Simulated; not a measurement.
**NbH2 under pressure: fit and missing row**

NbH2, Fm-3m, a = 4.560 Å. The structure is a COD entry; whether it is the stable form wasn't checked. The program: PBE, PAW, 420 eV, Γ-centred 16×16×16 mesh on 3 atoms, Gaussian smearing 0.10 eV; no spin polarisation. Cell and atoms are relaxed at each pressure, and no other structure is tried, so the rows at high pressure may lie past a change of phase.

| V (Å³/atom) | P (GPa) |
| --- | --- |
| 6.724 | 39.99 |
| ? | 20.00 |
| 7.512 | 10.00 |
| 7.691 | 5.07 |
| 7.816 | 1.98 |
| 7.901 | 0.00 |
| 7.993 | -2.03 |

Problem. Take V0 = 7.901 Å³/atom, fit the third-order Birch–Murnaghan form to the other rows, and predict the missing volume.

Solution. With the Eulerian strain f = ½[(V0/V)^(2/3) − 1] and y = P/[3f(1 + 2f)^(5/2)], the form is the line y = B0 + 1.5 B0 (B0′ − 4) f. Rows (f, y): 0.05677, 179.5; 0.01712, 179.0; 0.00906, 178.3; 0.00362, 179.1; -0.00384, 179.6. Means f = 0.01655, y = 179.10; Σ(Δf)² = 0.002257, ΣΔfΔy = 0.01183; the slope is their ratio. y = 179.0 + 5.241 f GPa, so B0 = 179.0 GPa and B0′ = 4 + 2 × (5.241)/(3 × 179.0) = 4.02. P = 20.00 GPa is met at f = 0.03188 (y = 179.17), so V = V0 (1 + 2f)^(−3/2) = 7.201 Å³/atom. The run gave 7.201 Å³/atom, the same to the digits shown.

Cost: 7 of the runs behind this (inputs of 3 atoms) took 3.1 to 13 s of wall time each (median 11 s), on 1 to 4 threads of Arm Neoverse V1 (where recorded). Among them: PBE cell relaxation, 3.1 s on 4 threads. Some hosts were shared with other jobs. The program was a development build.
